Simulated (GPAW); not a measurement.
The system is TaS2.

```
CELL_PARAMETERS angstrom
3.35000 0.00000 0.00000
-1.67500 2.90119 0.00000
0.00000 0.00000 5.86000
ATOMIC_POSITIONS crystal
Ta 0.00000 0.00000 0.00000
S 0.66667 0.33333 0.75000
S 0.33333 0.66667 0.25000
```

Base run:

* Program: GPAW 26.7.0
* Functional: PBE
* Potentials or basis: GPAW PAW data sets (gpaw-data 1.2.1)
* Cutoff: 500 eV
* Basis: pw
* k mesh: 7 × 7 × 4
* Occupations: fermi-dirac, width 0.05 eV
* Spin: no spin polarisation
* Hubbard terms: Ta d U = 1 eV

Its results: pressure 10.3 GPa; largest force 1.317 eV/Å.

**Question.** The run is repeated on the same cell with these changes: potentials or basis from GPAW PAW data sets (gpaw-data 1.2.1) to PAW data sets generated in the run's folder for this functional; cutoff from 500 eV to 600 eV; hubbard terms from Ta d U = 1 eV to none. What comes out?

**Answer.** Pressure 9.4 GPa; largest force 1.252 eV/Å.

Caveats: this functional lacks dispersion, which binds the layers, so the pressure and a relaxed spacing across them are unreliable; the cutoff is short for stress and forces, so pressures can be off by a GPa or more (some runs); U without spin polarisation on a metal has little footing (some runs); forces of over 1 eV/Å show positions far from the minimum, so gaps and moduli don't describe the material at rest (some runs).

Wall time of the runs with 3 atoms in the input: PBE+U single point, 11 s on one thread of Intel Xeon 6975P-C (Granite Rapids); PBE band structure, 2.3 min on one thread of Arm Neoverse N1. The times give a sense of scale, and aren't a controlled comparison. The hosts were shared with other jobs, which can slow a run.
